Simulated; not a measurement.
NbH: the effect of exact exchange

Crystal: NbH.

```
CELL_PARAMETERS angstrom
-1.60696 1.60696 1.98430
1.60696 -1.60696 1.98430
1.60696 1.60696 -1.98430
ATOMIC_POSITIONS crystal
Nb 0.00000 0.00000 0.00000
H 0.50000 0.50000 0.00000
```

The cell comes from a database or a generator and needn't be the stable form of this composition.

Alike in all runs:

* Program: an electronic-structure code
* Task: single point
* Functional: HSE06 form with a typed share of exact exchange
* Potentials or basis: built-in PAW
* Cutoff: 420 eV (not typed: the program's choice for these potentials)
* k mesh: 6 × 6 × 6
* Occupations: fermi-dirac, width 0.05 eV
* Spin: no spin polarisation

```csv
exact exchange,pressure (GPa)
0.05,?
0.1,-3.8
0.15,-4.8
0.2,-5.7
0.25,-6.6
0.3,-7.5
0.4,-9.1
0.5,-10.5
```

Problem. What does the run with exact exchange 0.05 give?

Solution. Pressure -2.9 GPa.

Worked out: A parabola through the other rows of the pressure, of slope -20.9 GPa per unit of exact exchange there, extrapolates to -2.8 GPa, against the run's -2.9.

Caveats: all runs use coarse meshes; the PAW data sets come from PBE, with cores solved anew for the run's functional, which leaves a small shift of forces and pressure; the thresholds are loose for stress.

Cost: 8 timed runs behind this (inputs of 2 atoms) took 8.2 to 12 s of wall time each (median 9.1 s), on 2 threads of AMD EPYC 7R13 (Zen 3). Launch command: `dft run input.yaml --threads 2 --pin off --max-ram 5632MiB --backend cpu --events-out ev --progress --plain --runs-dir out`. The hosts were shared, and the program was a development build.
